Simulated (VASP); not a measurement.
The system is AsP.

```
P As
1.0
     1.84263    1.06384    3.32627
    -1.84263    1.06384    3.32627
     0.00000   -2.12769    3.32627
P As
1 1
Direct
  0.77584 0.73388 0.81440
  0.22416 0.26612 0.18560
```

The cell comes from a database or a generator and needn't be the stable form of this composition.

The cell isn't the ideal one: all As atoms moved 0.3 Å in one direction.

- Program: VASP 6.6.1
- Task: relaxation of cell and atoms
- Functional: PBE
- Potentials or basis: VASP PAW PBE potentials, release 64 (P, As)
- Cutoff: 600 eV
- k mesh: 9 × 9 × 9
- Occupations: gaussian, width 0.05 eV
- Spin: no spin polarisation

At the start: pressure 4.0 GPa; volume 19.56 Å³/atom.

**Question.** How do energy, volume and symmetry change on relaxing?

**Answer.** Over 23 steps the energy falls by 117.9 meV/atom and the volume is 19.67 Å³/atom (+0.6 %); space group R3m (No. 160, to 0.05 Å).

The path:
```csv
step,energy change (eV),largest force (eV/Å),pressure (GPa),volume (Å³)
1,0.0000,2.0427,3.97,39.12
2,-0.0909,0.7677,-5.13,41.84
3,-0.1647,0.4057,-2.47,40.63
4,-0.1648,0.4173,-2.36,40.59
5,-0.2043,0.2376,-0.25,39.28
6,-0.2096,0.1342,0.97,38.62
7,-0.2203,0.1471,0.20,38.90
8,-0.2205,0.1513,0.09,38.94
9,-0.2245,0.1000,-0.11,39.08
10,-0.2276,0.1404,-0.36,39.33
11,-0.2306,0.1152,-0.10,39.27
12,-0.2324,0.0960,0.33,39.18
13,-0.2339,0.0465,0.05,39.32
14,-0.2344,0.0411,-0.19,39.46
15,-0.2351,0.0430,0.03,39.39
16,-0.2351,0.0466,0.07,39.37
17,-0.2354,0.0327,0.01,39.40
18,-0.2357,0.0162,-0.11,39.45
19,-0.2358,0.0182,0.05,39.36
20,-0.2358,0.0187,0.08,39.34
21,-0.2358,0.0144,-0.03,39.35
22,-0.2358,0.0114,-0.01,39.35
23,-0.2358,0.0044,-0.01,39.34
```

Final structure:
```cif
data_structure
_symmetry_space_group_name_H-M 'P 1'
_symmetry_Int_Tables_number 1
_cell_length_a 3.9893
_cell_length_b 3.9879
_cell_length_c 3.9846
_cell_angle_alpha 54.739
_cell_angle_beta 54.752
_cell_angle_gamma 54.744
_cell_volume 39.34
loop_
_atom_site_label
_atom_site_type_symbol
_atom_site_fract_x
_atom_site_fract_y
_atom_site_fract_z
_atom_site_occupancy
P1 P 0.77346 0.77333 0.77282 1
As1 As 0.22654 0.22667 0.22718 1
```

The PBE cell relaxation behind this (2 atoms in its input) took 11 min of wall time on one MPI rank of AMD EPYC 9R45 (Zen 5). The command was `mpirun -np 1 vasp_std > vasp.out`. The host was shared with other jobs.
